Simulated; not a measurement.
**TiNi: one input, then a changed one**

The cell is COD entry 1523323, as deposited and not checked against the literature; nothing was relaxed.

First run: DFT, PBE, PAW with the program's default frozen-core files, scalar-relativistic.

Command: `dft run input.yaml --threads 1 --pin off --max-ram 6144MiB --backend cpu --events-out ev --progress --plain --runs-dir out` The run took 2.3 min on 1 thread of Arm Neoverse V2 (shared host), peak memory 1 GiB.

```yaml
crystal:
  lattice:
    - [2.8840018728, 0.0, 0.0]
    - [0.0, 4.11, 0.0]
    - [-0.6573051904, 0.0, 4.618460229]
  atoms:
    - { symbol: Ti, position: [0.439, 0.75, 0.733] }
    - { symbol: Ti, position: [0.561, 0.25, 0.267] }
    - { symbol: Ni, position: [0.034, 0.75, 0.17], spin: 1.5 }
    - { symbol: Ni, position: [0.966, 0.25, 0.83], spin: 1.5 }
magnetization:
  spin_polarized: true
kpoints:
  mp_grid: { grid: [13, 9, 8] }
  band_path:
    path:
      - [0.0, 0.0, 0.0]
      - [0.0, 0.5, 0.0]
      - [0.0, 0.5, 0.5]
      - [0.0, 0.0, 0.5]
      - [0.0, 0.0, 0.0]
      - [-0.5, 0.0, 0.5]
      - [-0.5, 0.5, 0.5]
      - [0.0, 0.5, 0.0]
      - [-0.5, 0.5, 0.0]
    npoints: 14
scf:
  occupations: { method: fermi_dirac, width: 0.05 }
hamiltonian:
  xc: pbe
  pseudopotentials: { kind: paw }
output:
  forces: true
  stress: true
  eigenvalues: true
  efg: { contact_densities: true }
  populations: true
  bader: true
  dos: { projected: true, de: 0.2, e_range: [-14, 8] }
  write_density: true
  write_potential: true
  elf: true
  volumetric_format: npy
```

Result: converged; pressure 2.76 GPa; largest force 0.770 eV/Å; moment 0.00 μB; 13 SCF iterations.

The input is then changed:

```diff
@@ -27,6 +27,7 @@
 scf:
   occupations: { method: fermi_dirac, width: 0.05 }
+  n_extra_bands: 2
 hamiltonian:
-  xc: pbe
+  xc: lda
   pseudopotentials: { kind: paw }
 output:
@@ -36,9 +37,8 @@
   efg: { contact_densities: true }
   populations: true
-  bader: true
-  dos: { projected: true, de: 0.2, e_range: [-14, 8] }
   write_density: true
   write_potential: true
   elf: true
   volumetric_format: npy
+accuracy: low
```

(1) What does the second run give?

## Answers

(1) It converged; pressure -9.39 GPa; largest force 0.470 eV/Å; moment 0.00 μB; 13 SCF iterations.
